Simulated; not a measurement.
## TlCrSe2 under changes of volume

One of the cells (22.766 Å³/atom); the others are scaled copies at fixed shape and fractional positions:

```
Tl Se Cr
1.0
     1.66023    0.95853    9.53722
    -1.66023    0.95853    9.53722
     0.00000   -1.91706    9.53722
Tl Se Cr
1 2 1
Direct
  0.83733 0.83733 0.83733
  0.72358 0.72358 0.72358
  0.61719 0.61719 0.61719
  0.00390 0.00390 0.00390
```

The cell comes from a database or a generator and needn't be the stable form of this composition.

- Program: an electronic-structure code
- Functional: PBE
- Potentials or basis: built-in PAW
- Cutoff: 420 eV (not typed: the program's choice for these potentials)
- k mesh: 9 × 9 × 9
- Occupations: fermi-dirac, width 0.05 eV
- Spin: collinear spin, ferromagnetic start
- Starting moments: [0.0, 0.0, 0.0, 3.0] μB

```csv
volume (Å³/atom),energy over the lowest point (meV/atom),pressure (GPa),largest force (eV/Å)
21.400,?,?,?
21.855,8.37,3.1,0.450
22.311,1.93,1.5,0.207
22.766,0.00,0.0,0.020
23.221,2.10,-1.4,0.223
23.677,7.81,-2.6,0.413
```

**Question.** What does the run at 21.400 Å³/atom give?

**Answer.** Energy over the lowest point 19.85 meV/atom; pressure 5.0 GPa; largest force 0.713 eV/Å.

Worked out: A Birch-Murnaghan fit of order 3 (a polynomial in V^(-2/3)) to the other rows has its minimum at 22.75 Å³/atom with B0 = V·E''(V) = 71 GPa and B' = 4.6 at fixed shape and positions, which overstates the stiffness. It gives 19.83 meV/atom at 21.400 Å³/atom, against the run's 19.85, and -dE/dV = 5.0 GPa, against 5.0.

Energies are extrapolated to zero smearing.

Run times: 6 timed runs behind this (PBE single point; inputs of 4 atoms) needed 49 s to 2.6 min of wall time each (median 56 s), on 2 threads of Arm Neoverse V1. Launch command: `dft run input.yaml --threads 2 --pin off --max-ram 5120MiB --backend cpu --events-out ev --progress --plain --runs-dir out`. The hosts were shared with other jobs. The program was a development build.
